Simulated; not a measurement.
The system is VS2.

```
V S
1.0
     3.26967    0.00000    0.00000
    -1.63483    2.83161    0.00000
     0.00000    0.00000    5.93307
V S
1 2
Direct
  0.00000 0.00000 0.00000
  0.33333 0.66667 0.23938
  0.66667 0.33333 0.76062
```

The cell is a database's computed one.

Base run:

| Quantity | Value |
| --- | --- |
| Program | unnamed code |
| Functional | PBE |
| Potentials or basis | built-in PAW |
| Cutoff | 420 eV (not typed: the program's choice for these potentials) |
| k mesh | 9 × 9 × 5 |
| Occupations | gaussian, width 0.012 eV |
| Spin | collinear spin, ferromagnetic start |
| Starting moments | [2.0, 0.0, 0.0] μB |

Its results: band gap on the k mesh none (metal or under the smearing width); pressure -0.7 GPa; net moment 0.74 μB per cell; site moments V +0.68; S -0.04 μB; largest force 0.165 eV/Å.

Problem. The run is repeated on the same cell with these changes: functional from PBE to BLYP; occupations from gaussian, width 0.012 eV to fermi-dirac, width 0.05 eV. What comes out?

Solution. Band gap on the k mesh none (metal or under the smearing width); pressure 4.7 GPa; net moment 0.67 μB per cell; site moments V +0.62; S -0.03 μB; largest force 0.398 eV/Å.

Caveats: this functional lacks dispersion, which binds the layers, so the pressure and a relaxed spacing across them are unreliable; the PAW data sets come from PBE, with cores solved anew for the run's functional, which leaves a small shift of forces and pressure (some runs).

Wall time of the runs with 3 atoms in the input: PBE single point, 2.7 s; BLYP band structure, 5.6 s. They ran on 2 threads of Intel Xeon Platinum 8488C (Sapphire Rapids). Launch command: `dft run input.yaml --threads 2 --pin off --max-ram 5632MiB --backend cpu --events-out ev --progress --plain --runs-dir out`. Each time covers all that its run computed. The hosts were shared, and the program was a development build.
